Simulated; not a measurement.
**Pressure against volume: ScCl**

```yaml
crystal:
  lattice:
    - [1.73650, 1.00257, 8.90333]
    - [-1.73650, 1.00257, 8.90333]
    - [0.00000, -2.00514, 8.90333]
  atoms:
    - { symbol: Sc, position: [0.21370, 0.21370, 0.21370] }
    - { symbol: Sc, position: [0.78630, 0.78630, 0.78630] }
    - { symbol: Cl, position: [0.39140, 0.39140, 0.39140] }
    - { symbol: Cl, position: [0.60860, 0.60860, 0.60860] }
```

The cell is COD entry 4343683, as deposited and not checked against the literature; nothing was relaxed.

All numbers are computed: DFT, PBEsol, all-electron LAPW, scalar-relativistic; DFT, PBEsol, PAW with the program's default frozen-core files, scalar-relativistic.

For LAPW: a Γ-centred 10×10×10 k mesh, Fermi–Dirac smearing of 0.02 eV, basis error target 1 meV/atom, no spin polarisation. PAW takes a cutoff of 420 eV at this cell (files made with PBE, cores remade for this functional). The runs share mesh, smearing and spin set-up. Plane-wave (PAW) pressures include the program's estimate of the Pulay term.

The cell above is scaled evenly, with fractional coordinates and shape held.

| V/V(cell) | V (Å³/atom) | P, LAPW (GPa) | P, PAW (GPa) | free energy over the lowest listed, PAW (meV/atom) |
| --- | --- | --- | --- | --- |
| 0.9400 | 21.856 | 2.05 | 2.03 | 4.0 |
| 0.9600 | 22.321 | 0.68 | 0.67 | 0.1 |
| 0.9800 | 22.786 | -0.55 | -0.56 | 0.0 |
| 0.9900 | 23.018 | -1.12 | -1.13 | 1.2 |
| 1.0000 | 23.251 | -1.66 | -1.67 | 3.3 |
| 1.0100 | 23.483 | ? | ? | ? |
| 1.0200 | 23.716 | -2.66 | -2.67 | 9.6 |
| 1.0400 | 24.181 | -3.57 | -3.57 | 18.7 |
| 1.0600 | 24.646 | -4.38 | -4.38 | 30.3 |

(1) Fill in the row V/V(cell) = 1.0100.

(2) What do Birch–Murnaghan fits to the pressures give?

Answers

(1) P, LAPW (GPa) = -2.18, P, PAW (GPa) = -2.19, free energy over the lowest listed, PAW (meV/atom) = 6.1.

(2) LAPW: V0 = 22.57 Å³/atom, B0 = 60 GPa, B0′ = 4.1; PAW: V0 = 22.57 Å³/atom, B0 = 60 GPa, B0′ = 4.1.

Time and hardware: 18 timed runs behind this (inputs of 4 atoms) needed 15 s to 2 min of wall time each (median 79 s), on one thread of Arm Neoverse V1 or Intel Xeon Platinum 8259CL (Skylake/Cascade Lake). Launch command: `dft run input.yaml --threads 1 --pin off --max-ram 4096MiB --backend cpu --events-out ev --progress --plain --runs-dir out`. The hosts were shared, so the times are rough. The program was a development build.
